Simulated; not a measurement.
# ZrO2 (C2/m): notebook, part 2 of 2

## Step 3: Band structure, PBEsol, spin-orbit coupling, no magnetisation

input.yaml

```yaml
crystal:
  lattice:
    - [6.6350096902, -1.9927788869, 0.0]
    - [6.6350096902, 1.9927788869, 0.0]
    - [-2.0763673399, 0.0, 6.7443524632]
  atoms:
    - { symbol: Zr, position: [0.89897747, 0.89897747, 0.78825002] }
    - { symbol: Zr, position: [0.80723488, 0.80723488, 0.21204798] }
    - { symbol: Zr, position: [0.19276512, 0.19276512, 0.78795202] }
    - { symbol: Zr, position: [0.10102253, 0.10102253, 0.21174998] }
    - { symbol: O, position: [0.94100373, 0.94100373, 0.12188958] }
    - { symbol: O, position: [0.35592178, 0.35592178, 0.79074856] }
    - { symbol: O, position: [0.8701711, 0.8701711, 0.49545385] }
    - { symbol: O, position: [0.73976128, 0.73976128, 0.85403221] }
    - { symbol: O, position: [0.26023872, 0.26023872, 0.14596779] }
    - { symbol: O, position: [0.1298289, 0.1298289, 0.50454615] }
    - { symbol: O, position: [0.64407822, 0.64407822, 0.20925144] }
    - { symbol: O, position: [0.05899627, 0.05899627, 0.87811042] }
hamiltonian:
  xc: pbesol
  pseudopotentials: { kind: paw_fr }
magnetization:
  noncollinear: true
  spin_orbit: true
kpoints:
  mp_grid: { grid: [7, 7, 4] }
  band_path:
    path:
      - [[0.0, 0.0, 0.0], [-0.5, -0.5, -1.0], [0.9695434639, 0.9695434639, -2.1163511304], [-0.5, -0.5, -0.5], [-0.7116504144, -0.2883495856, -0.5]]
      - [[-0.2883495856, 0.2883495856, 0.5], [0.0, 0.0, 0.5], [-1.9695434639, -1.9695434639, 1.1163511304]]
      - [[-0.5, -0.5, -1.0], [-0.6106850795, -0.3893149205, -1.0]]
      - [[-0.3893149205, 0.3893149205, 0.0], [0.0, 0.0, 0.0], [-0.5, 0.0, -0.5]]
      - [[-0.5, 0.0, 0.0], [0.0, 0.0, 0.0]]
    npoints: 10
scf:
  occupations: { method: fermi_dirac, width: 0.05 }
  n_extra_bands: 30
output:
  forces: true
  stress: true
  eigenvalues: true
  fatbands: false
```

Potentials or basis: built-in PAW.

Started as:

```console
$ dft run input.yaml --threads 4 --pin off --max-ram 11264MiB --backend cpu --events-out ev --progress --plain --runs-dir out
```

The log of the run:

```text
Warning: RAYON_NUM_THREADS=4 ignored (pool sized by the plan → 4); use --threads N
scf.n_extra_bands = 30 over 96 filled bands (N_el = 96.0): the run solves 126 bands
Engine: dft, aarch64-unknown-linux-gnu
Pseudopotentials: kind: paw_fr
Pseudopotential: Zr, paw_fr, valence charge 12, recommended cutoff 420 eV (normal), Zr.paw#standard-fr
Pseudopotential: O, paw_fr, valence charge 6, recommended cutoff 420 eV (normal), O.paw#standard-fr
Functional definition: PBEsol
  exchange = pbesol_x
  correlation = pbesol_c
non-collinear run that drives no moment, with spin-orbit: no starting moment large enough to seed its density (crystal.atoms[].spin), no starting occupations that ask for one, no magnetisation constraint and no magnetic field, so the semilocal B_xc is pinned to zero
Crystal: 12 atoms, lattice volume = 178.349 Å³
Basis set: ecut = 420 eV, 3473 PW (Γ), exchange–correlation on 96×96×96 points (8 copies of the dense FFT grid, shifted against one another)
Bands: 126, of which v1, the nominal top of the filled ones, is band 96 counted from 1 (95 counted from 0)
Symmetry: 4 space group operations + 4 with time reversal
[... 63 lines left out ...]
  E_smearing   = -0.000000  (= −TS)
  E_closure    = -0.000000  (closes the sum)
  Σ components = -21025.294038   (vs F -21025.294038, Δ=0.00e0)
--- Forces (eV/Å), atoms counted from 1 ---
  atom   1  Zr    -0.02968846     0.00000000     0.08584152
  atom   2  Zr    -0.04103246     0.00000000    -0.02546869
  atom   3  Zr     0.04103246     0.00000000     0.02546869
  atom   4  Zr     0.02968846     0.00000000    -0.08584152
  atom   5  O      0.05078026     0.00000000     0.01199994
  atom   6  O     -0.02130893     0.00000000    -0.02370889
  atom   7  O     -0.02642762     0.00000000     0.00566194
  atom   8  O      0.03588221     0.00000000     0.00414731
  atom   9  O     -0.03588221     0.00000000    -0.00414731
  atom  10  O      0.02642762     0.00000000    -0.00566194
  atom  11  O      0.02130893     0.00000000     0.02370889
  atom  12  O     -0.05078026     0.00000000    -0.01199994
  max |Σ_I F_I| component: 2.95e-17 eV/Å
--- Stress (GPa, compression-positive) ---
       -2.318769       0.000000       0.016395
        0.000000      -1.892780       0.000000
        0.016395       0.000000      -2.178144
  P = ⅓ Tr σ = -2.1299 GPa (-21.299 kbar)
--- Band table (eV; the first three rows and the last of 60) ---
  k-point 0: bands = ["-40.5115", "-40.5115", "-40.4812", "-40.4812", "-40.4597", "-40.4597", "-40.4551", "-40.4551", "-20.0335", "-20.0335", "-20.0118", "-20.0118", "-19.9506", "-19.9506", "-19.7527", "-19.7527", "-18.4858", "-18.4858", "-18.4359", "-18.4359", "-18.3966", "-18.3966", "-18.2094", "-18.2094", "-18.1409", "-18.1409", "-18.0206", "-18.0206", "-18.0036", "-18.0036", "-17.9710", "-17.9710", "-10.3717", "-10.3717", "-10.0330", "-10.0330", "-9.6956", "-9.6956", "-9.6639", "-9.6639", "-9.0985", "-9.0985", "-9.0258", "-9.0258", "-8.4352", "-8.4352", "-8.4006", "-8.4006", "2.5492", "2.5492", "2.6236", "2.6236", "2.8942", "2.8942", "2.9369", "2.9369", "3.4167", "3.4167", "3.5471", "3.5471", "3.7766", "3.7766", "3.8738", "3.8738", "3.9556", "3.9556", "4.3183", "4.3183", "4.6133", "4.6133", "4.6713", "4.6713", "4.7197", "4.7197", "5.0120", "5.0120", "5.1606", "5.1606", "5.2376", "5.2376", "5.2657", "5.2657", "5.4071", "5.4071", "5.4427", "5.4427", "5.5987", "5.5987", "5.8929", "5.8929", "5.9055", "5.9055", "5.9745", "5.9745", "6.1194", "6.1194", "10.7124", "10.7124", "10.9931", "10.9931", "11.0897", "11.0897", "11.4576", "11.4576", "11.5510", "11.5510", "11.7839", "11.7839", "12.0492", "12.0492", "12.5931", "12.5931", "12.9779", "12.9779", "13.2299", "13.2299", "13.2439", "13.2439", "13.3169", "13.3169", "13.4668", "13.4668", "13.8862", "13.8862", "13.9756", "13.9756"]
  k-point 1: bands = ["-40.5096", "-40.5096", "-40.4830", "-40.4830", "-40.4622", "-40.4622", "-40.4527", "-40.4527", "-20.0520", "-20.0520", "-19.9935", "-19.9935", "-19.9224", "-19.9224", "-19.7771", "-19.7771", "-18.5046", "-18.5046", "-18.4223", "-18.4223", "-18.3560", "-18.3560", "-18.2233", "-18.2233", "-18.1173", "-18.1173", "-18.0691", "-18.0691", "-18.0097", "-18.0097", "-17.9738", "-17.9738", "-10.3204", "-10.3204", "-10.0344", "-10.0344", "-9.7186", "-9.7186", "-9.6575", "-9.6575", "-9.0881", "-9.0881", "-9.0307", "-9.0307", "-8.4748", "-8.4748", "-8.3866", "-8.3866", "2.4555", "2.4555", "2.5996", "2.5996", "2.7958", "2.7958", "2.9025", "2.9025", "3.5002", "3.5002", "3.5491", "3.5491", "3.7328", "3.7328", "3.8786", "3.8786", "4.0391", "4.0391", "4.4430", "4.4430", "4.6246", "4.6246", "4.7591", "4.7591", "4.9091", "4.9091", "4.9944", "4.9944", "5.0429", "5.0429", "5.1334", "5.1334", "5.2958", "5.2958", "5.4153", "5.4153", "5.5193", "5.5193", "5.6648", "5.6648", "5.7512", "5.7512", "5.9068", "5.9068", "5.9454", "5.9454", "6.0171", "6.0171", "10.6641", "10.6641", "11.1680", "11.1680", "11.2097", "11.2097", "11.3727", "11.3727", "11.6266", "11.6266", "12.0000", "12.0000", "12.1059", "12.1059", "12.2928", "12.2928", "12.9149", "12.9149", "13.1434", "13.1434", "13.2823", "13.2823", "13.4349", "13.4349", "13.4531", "13.4531", "13.5643", "13.5643", "14.1349", "14.1349"]
  k-point 2: bands = ["-40.5074", "-40.5074", "-40.4852", "-40.4852", "-40.4638", "-40.4638", "-40.4512", "-40.4512", "-20.0625", "-20.0625", "-19.9845", "-19.9845", "-19.8711", "-19.8711", "-19.8231", "-19.8231", "-18.5173", "-18.5173", "-18.4160", "-18.4160", "-18.2917", "-18.2917", "-18.2041", "-18.2041", "-18.1855", "-18.1855", "-18.0845", "-18.0845", "-18.0165", "-18.0165", "-17.9726", "-17.9726", "-10.2679", "-10.2679", "-10.0358", "-10.0358", "-9.7364", "-9.7364", "-9.6544", "-9.6544", "-9.0608", "-9.0608", "-9.0541", "-9.0541", "-8.5118", "-8.5118", "-8.3768", "-8.3768", "2.3980", "2.3980", "2.4404", "2.4404", "2.8001", "2.8001", "2.9101", "2.9101", "3.5298", "3.5298", "3.6681", "3.6681", "3.7559", "3.7559", "3.7895", "3.7895", "4.2931", "4.2931", "4.4080", "4.4080", "4.6192", "4.6192", "4.7216", "4.7216", "4.8390", "4.8390", "4.9310", "4.9310", "4.9546", "4.9546", "5.2402", "5.2402", "5.4545", "5.4545", "5.4983", "5.4983", "5.6102", "5.6102", "5.6207", "5.6207", "5.6998", "5.6998", "5.8801", "5.8801", "5.8897", "5.8897", "5.9083", "5.9083", "10.6701", "10.6701", "11.1962", "11.1962", "11.3223", "11.3223", "11.3737", "11.3737", "11.6908", "11.6908", "11.9348", "11.9348", "12.3633", "12.3633", "12.4659", "12.4659", "12.4906", "12.4906", "13.0773", "13.0773", "13.1479", "13.1479", "13.2905", "13.2905", "13.5716", "13.5716", "13.5767", "13.5767", "14.2674", "14.2674"]
  k-point 59: bands = ["-40.4964", "-40.4964", "-40.4872", "-40.4872", "-40.4652", "-40.4652", "-40.4546", "-40.4546", "-20.0095", "-20.0095", "-19.9827", "-19.9827", "-19.9078", "-19.9078", "-19.8727", "-19.8727", "-18.4305", "-18.4305", "-18.3977", "-18.3977", "-18.3262", "-18.3262", "-18.2467", "-18.2467", "-18.2258", "-18.2258", "-18.1535", "-18.1535", "-18.0739", "-18.0739", "-18.0414", "-18.0414", "-10.0144", "-10.0144", "-9.8489", "-9.8489", "-9.5032", "-9.5032", "-9.4257", "-9.4257", "-9.2570", "-9.2570", "-9.0692", "-9.0692", "-8.4764", "-8.4764", "-8.4379", "-8.4379", "2.5017", "2.5017", "2.5847", "2.5847", "2.7484", "2.7484", "2.8410", "2.8410", "2.9508", "2.9508", "2.9818", "2.9818", "3.3032", "3.3032", "4.0385", "4.0385", "4.2199", "4.2199", "4.5552", "4.5552", "4.6460", "4.6460", "4.6985", "4.6985", "4.7786", "4.7786", "5.0620", "5.0620", "5.0825", "5.0825", "5.2798", "5.2798", "5.3722", "5.3722", "5.4783", "5.4783", "5.5967", "5.5967", "5.6041", "5.6041", "5.6340", "5.6340", "5.7880", "5.7880", "6.0650", "6.0650", "6.2371", "6.2371", "10.9717", "10.9717", "11.3903", "11.3903", "11.4202", "11.4202", "11.4936", "11.4936", "11.6683", "11.6683", "11.9651", "11.9651", "12.3141", "12.3141", "12.3601", "12.3601", "12.6276", "12.6276", "12.7962", "12.7962", "12.9844", "12.9844", "13.1352", "13.1352", "13.3776", "13.3776", "13.6409", "13.6409", "13.7489", "13.7489"]
```

Wall time 4.5 min (4 threads of Arm Neoverse V2, shared host); peak memory 2.9 GiB.

What came out:

```yaml
Free_energy: -21025.2940 eV
Pressure: -2.1 GPa
Largest_force: 0.091 eV/Å
Band_gap_on_the_k_mesh: 4.38 eV, indirect (least direct gap 4.59 eV)
Band_gap_along_the_path: 4.37 eV, indirect (least direct gap 4.59 eV)
```

Forces in eV/Å, atoms in the order of the input:
```
Zr  -0.030  0.000  0.086
Zr  -0.041  0.000 -0.025
Zr   0.041  0.000  0.025
Zr   0.030  0.000 -0.086
O    0.051  0.000  0.012
O   -0.021  0.000 -0.024
O   -0.026  0.000  0.006
O    0.036  0.000  0.004
O   -0.036  0.000 -0.004
O    0.026  0.000 -0.006
O    0.021  0.000  0.024
O   -0.051  0.000 -0.012
```

Levels at the corners of the path, in eV from the valence-band top:
| point | band 92 | band 93 | band 94 | band 95 | band 96 | band 97 | band 98 | band 99 | band 100 | band 101 |
| --- | --- | --- | --- | --- | --- | --- | --- | --- | --- | --- |
| Γ | -0.39 | -0.32 | -0.32 | -0.17 | -0.17 | 4.42 | 4.42 | 4.70 | 4.70 | 4.80 |
| Y | -0.47 | -0.43 | -0.43 | -0.11 | -0.11 | 4.51 | 4.51 | 4.75 | 4.75 | 5.11 |
| F | -0.38 | -0.33 | -0.33 | -0.22 | -0.22 | 4.39 | 4.39 | 4.77 | 4.77 | 4.83 |
| L | -0.29 | -0.27 | -0.27 | -0.18 | -0.18 | 4.53 | 4.53 | 4.97 | 4.97 | 5.11 |
| I | -0.40 | -0.19 | -0.19 | -0.03 | -0.03 | 4.79 | 4.79 | 4.91 | 4.91 | 5.08 |
| I1 | -0.40 | -0.19 | -0.19 | -0.03 | -0.03 | 4.79 | 4.79 | 4.91 | 4.91 | 5.08 |
| Z | -0.41 | -0.40 | -0.40 | -0.38 | -0.38 | 4.38 | 4.38 | 4.90 | 4.90 | 5.03 |
| F1 | -0.38 | -0.33 | -0.33 | -0.22 | -0.22 | 4.39 | 4.39 | 4.77 | 4.77 | 4.83 |
| Y | -0.47 | -0.43 | -0.43 | -0.11 | -0.11 | 4.51 | 4.51 | 4.75 | 4.75 | 5.11 |
| X1 | -0.44 | -0.27 | -0.27 | -0.12 | -0.12 | 4.88 | 4.88 | 4.94 | 4.94 | 5.03 |
| X | -0.44 | -0.27 | -0.27 | -0.12 | -0.12 | 4.88 | 4.88 | 4.94 | 4.94 | 5.03 |
| Γ | -0.39 | -0.32 | -0.32 | -0.17 | -0.17 | 4.42 | 4.42 | 4.70 | 4.70 | 4.80 |
| N | -0.42 | -0.12 | -0.12 | -0.07 | -0.07 | 4.80 | 4.80 | 4.93 | 4.93 | 5.05 |
| M | -0.44 | -0.14 | -0.14 | -0.10 | -0.10 | 4.65 | 4.65 | 4.81 | 4.81 | 5.23 |
| Γ | -0.39 | -0.32 | -0.32 | -0.17 | -0.17 | 4.42 | 4.42 | 4.70 | 4.70 | 4.80 |

Caveat: the pressure holds a Pulay correction of +0.6 GPa for the finite cutoff; the PAW data sets come from PBE, with cores solved anew for the run's functional, which leaves a small shift of forces and pressure. PBEsol gaps usually lie below the measured ones, often by a third to a half.

## Step 4: Band structure, r2SCAN

input.yaml: that of step 3 with these lines changed.

```diff
@@ -19,7 +19,4 @@
 hamiltonian:
-  xc: pbesol
-  pseudopotentials: { kind: paw_fr }
-magnetization:
-  noncollinear: true
-  spin_orbit: true
+  xc: r2scan
+  pseudopotentials: { kind: paw }
 kpoints:
```

Started as:

```console
$ dft run input.yaml --threads 4 --pin off --max-ram 11264MiB --backend cpu --events-out ev --progress --plain --runs-dir out
```

It took 41 s on 4 threads of Arm Neoverse V2, shared host; peak memory 1.7 GiB.

It converged, with:

```
Free energy             : -21351.8228 eV
Pressure                : -0.1 GPa
Largest force           : 0.074 eV/Å
Band gap on the k mesh  : 4.96 eV, indirect (least direct gap 5.18 eV)
Band gap along the path : 4.94 eV, indirect (least direct gap 5.18 eV)
```

Forces on the atoms (eV/Å):
```
Zr   0.054  0.000  0.010
Zr   0.039  0.000  0.063
Zr  -0.039  0.000 -0.063
Zr  -0.054  0.000 -0.010
O    0.042  0.000  0.010
O    0.019  0.000 -0.011
O   -0.008  0.000 -0.008
O    0.001  0.000  0.010
O   -0.001  0.000 -0.010
O    0.008  0.000  0.008
O   -0.019  0.000  0.011
O   -0.042  0.000 -0.010
```

Stress tensor (GPa, compression positive):
```
-0.17  0.00 -0.06
 0.00  0.08  0.00
-0.06  0.00 -0.24
```

Levels at the corners of the path, in eV from the valence-band top:
| point | band 44 | band 45 | band 46 | band 47 | band 48 | band 49 | band 50 | band 51 | band 52 | band 53 |
| --- | --- | --- | --- | --- | --- | --- | --- | --- | --- | --- |
| Γ | -0.70 | -0.39 | -0.39 | -0.34 | -0.18 | 5.00 | 5.28 | 5.35 | 5.75 | 5.84 |
| Y | -0.63 | -0.52 | -0.47 | -0.46 | -0.12 | 5.09 | 5.34 | 5.68 | 5.91 | 6.05 |
| F | -0.68 | -0.45 | -0.37 | -0.35 | -0.22 | 4.97 | 5.34 | 5.38 | 5.79 | 5.81 |
| L | -0.82 | -0.56 | -0.30 | -0.29 | -0.18 | 5.11 | 5.56 | 5.70 | 5.90 | 5.93 |
| I | -0.80 | -0.65 | -0.42 | -0.19 | -0.03 | 5.36 | 5.48 | 5.63 | 5.90 | 6.05 |
| I1 | -0.80 | -0.65 | -0.42 | -0.19 | -0.03 | 5.36 | 5.48 | 5.63 | 5.90 | 6.05 |
| Z | -0.66 | -0.62 | -0.41 | -0.40 | -0.39 | 4.95 | 5.49 | 5.60 | 5.63 | 5.98 |
| F1 | -0.68 | -0.45 | -0.37 | -0.35 | -0.22 | 4.97 | 5.34 | 5.38 | 5.79 | 5.81 |
| Y | -0.63 | -0.52 | -0.47 | -0.46 | -0.12 | 5.09 | 5.34 | 5.68 | 5.91 | 6.05 |
| X1 | -0.69 | -0.50 | -0.46 | -0.26 | -0.12 | 5.46 | 5.52 | 5.60 | 5.87 | 6.04 |
| X | -0.69 | -0.50 | -0.46 | -0.26 | -0.12 | 5.46 | 5.52 | 5.60 | 5.87 | 6.04 |
| Γ | -0.70 | -0.39 | -0.39 | -0.34 | -0.18 | 5.00 | 5.28 | 5.35 | 5.75 | 5.84 |
| N | -0.65 | -0.60 | -0.44 | -0.12 | -0.07 | 5.36 | 5.50 | 5.61 | 6.01 | 6.03 |
| M | -0.74 | -0.67 | -0.46 | -0.14 | -0.09 | 5.22 | 5.38 | 5.81 | 5.84 | 6.00 |
| Γ | -0.70 | -0.39 | -0.39 | -0.34 | -0.18 | 5.00 | 5.28 | 5.35 | 5.75 | 5.84 |

Caveat: the PAW data sets come from PBE, with cores solved anew for the run's functional, which leaves a small shift of forces and pressure.

## Step 5: The runs side by side

```csv
level,spin,cutoff (eV),gap on the mesh (eV),pressure (GPa),largest force (eV/Å)
PBE,off,420,4.43,2.5,0.09
PBEsol,"SOC, no magnetisation",420,4.38,-2.1,0.09
r2SCAN,off,500,4.96,-0.1,0.07
```

Alike in all rows: task band structure; potentials or basis built-in PAW; cell as given; k mesh 7 × 7 × 4; smearing fermi-dirac 0.05 eV.

The pressure there spans -2.1 GPa (PBEsol) to 2.5 GPa (PBE); a positive pressure means that this level wants a larger cell, a negative one a smaller.

Caveats: the PAW data sets come from PBE, with cores solved anew for the run's functional, which leaves a small shift of forces and pressure (some runs).

Absolute energies hang on the potentials; compare differences alone.
